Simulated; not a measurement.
# VS (P6_3/mmc)

All numbers below come from DFT PBE, scalar-relativistic, plane waves, PAW.

Plane waves to 420 eV, a k mesh through Γ of 12×12×8 on the computed 4-atom cell and Gaussian smearing (0.10 eV); no spin polarisation.

The structure is relaxed at this level of theory with its symmetry kept. Whether it is the stable form of this composition wasn't checked.

Symmetry: P6_3/mmc, No. 194, hexagonal system. The conventional cell has a = 3.169 Å, b = 3.169 Å, c = 6.117 Å, α = 90.00°, β = 90.00°, γ = 120.00°. Around V (site symmetry -3m) lie 6 S at 2.38 Å. Around S (site symmetry -6m2) lie 6 V at 2.38 Å.

```json
{"Volume per atom": "13.30 Å³", "Formation energy from the elements' standard states (uncorrected)": "-0.894 eV/atom", "Kohn–Sham band gap": "none (metal)", "Density of states at the Fermi level": "2.93 states/eV per cell", "Löwdin character within 0.5 eV of the Fermi level": "V 3d 88 %, S 3p 7 %", "Bulk modulus": "161 GPa", "Its pressure derivative": "4.5", "Bader charges (e)": "V (2 in the cell) 1.21, S (2 in the cell) -1.21"}
```

A ferromagnetic start lost its moments in a first run, so spin was left out; other magnetic orders weren't tried.

Timing: 10 of the runs behind this needed 4.7 s to 2.1 min of wall time each (median 64 s), on 1 to 10 threads of Intel Xeon Platinum 8259CL (Skylake/Cascade Lake) or Intel Xeon at 2.5 GHz (Skylake/Cascade Lake), where recorded. Some hosts were shared with other jobs. The program was a development build.
